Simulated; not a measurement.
MnAu:

```
CELL_PARAMETERS angstrom
3.20776 0.00000 0.00000
0.00000 3.20776 0.00000
0.00000 0.00000 3.20776
ATOMIC_POSITIONS crystal
Au 0.00000 0.00000 0.00000
Mn 0.50000 0.50000 0.50000
```

The cell comes from a database or a generator and needn't be the stable form of this composition.

Program: an electronic-structure code. Alike in all runs: cell as given; k mesh 8 × 8 × 8; cutoff (eV) 252; smearing fermi-dirac 0.05 eV; basis error allowed 0.001 eV/atom.

Question: Order these runs on this cell by their pressure, lowest first.
A. level PBEsol; potentials or basis all-electron LAPW, scalar-relativistic; spin off
B. level LDA; potentials or basis all-electron LAPW, scalar-relativistic; spin collinear, ferromagnetic start
C. level PBEsol+U; potentials or basis all-electron LAPW, scalar-relativistic; spin collinear, ferromagnetic start; U Au d U = 8 eV, Mn d U = 8 eV
D. level PBEsol; potentials or basis all-electron LAPW, non-relativistic; spin collinear, ferromagnetic start

Answer: A (-24.5 GPa), B (-11.7 GPa), D (8.2 GPa), C (15.2 GPa).

Caveats: relativity is left out, which matters for the heavier elements (some runs); the magnetic state may not be the lowest (some runs); U is the effective U less J, on atomic orbitals that reach past the spheres (some runs); the U is typed as a test and isn't derived for this compound (some runs).

Not every run made on this cell is shown here.

Time and hardware: 4 timed runs behind this (inputs of 2 atoms) took 6.5 to 21 s of wall time each, on 2 threads of various AMD EPYC and Arm Neoverse processors. Of these: PBEsol single point, 6.5 s; LDA band structure, 19 s; PBEsol band structure, 21 s. This isn't a like-for-like benchmark. The hosts were shared with other jobs. The program was a development build.
